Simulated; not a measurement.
TiGa: frozen-core PAW against all-electron methods

```yaml
crystal:
  lattice:
    - [2.73937, 0.00000, 0.00000]
    - [0.00000, 2.73937, 0.00000]
    - [0.00000, 0.00000, 3.87288]
  atoms:
    - { symbol: Ti, position: [0.50000, 0.50000, 0.50000] }
    - { symbol: Ga, position: [0.00000, 0.00000, 0.00000] }
```

Atoms are numbered in the order listed.

The conventional cell has a = 2.739 Å, b = 2.739 Å, c = 3.873 Å, α = 90.00°, β = 90.00°, γ = 90.00°. Ti (atom 1) has 8 Ga at 2.74 Å and 4 Ti at 2.74 Å as nearest neighbours. Ga (atom 2) is surrounded by 8 Ti at 2.74 Å and 4 Ga at 2.74 Å.

The cell is the one relaxed in the Materials Project (mp-2767), not relaxed further here; entries there can be hypothetical. The listed cell was then made from it by scaling, straining or moving an atom.

Spin polarisation is left out, and whether a magnetic state lies lower isn't shown here.

Levels of theory: DFT, r2SCAN, PAW with the program's default frozen-core files, scalar-relativistic; DFT, r2SCAN, all-electron PAW with datasets made for the crystal, scalar-relativistic; DFT, r2SCAN, all-electron LAPW, scalar-relativistic.

For PAW: a Γ-centred 15×15×10 k mesh, Fermi–Dirac smearing of 0.05 eV, cutoff 500 eV, no spin polarisation; the PAW files were made with PBE, and the program remakes their frozen cores for this functional. The crystal-made all-electron datasets (AE datasets) take a cutoff of 240 eV at this cell. LAPW targets a basis error of 0.25 meV/atom. The runs share mesh, smearing and spin set-up. Plane-wave (PAW) pressures include the program's estimate of the Pulay term.

Stress and pressure are positive in compression.

The change that made this cell: volume scaled by 0.9405.

In a metal, gradients converge slowly with the k mesh: the values move by tens of per cent from one mesh to another, at times in sign, so only the comparison on one mesh counts.

```tsv
quantity	PAW	AE datasets	LAPW
pressure (GPa)	8.75	8.76	8.76
stress xx (GPa)	8.67	8.68	8.67
stress zz (GPa)	8.91	8.94	8.93
field gradient Vzz at Ti1 (10²¹ V/m²)	2.99	?	–
field gradient Vzz at Ga2 (10²¹ V/m²)	?	?	–
```

(1) What belongs in the row "field gradient Vzz at Ti1 (10²¹ V/m²)", column "AE datasets"?

(2) Fill in "AE datasets" for the row "field gradient Vzz at Ga2 (10²¹ V/m²)".

(3) Fill in "PAW" for the row "field gradient Vzz at Ga2 (10²¹ V/m²)".

## Answers

(1) 3.08.

(2) -9.21.

(3) -9.06.

Cost: 3 timed runs behind this (inputs of 2 atoms) took 14 to 51 s of wall time each, on one thread (processor not recorded). The program was a development build.
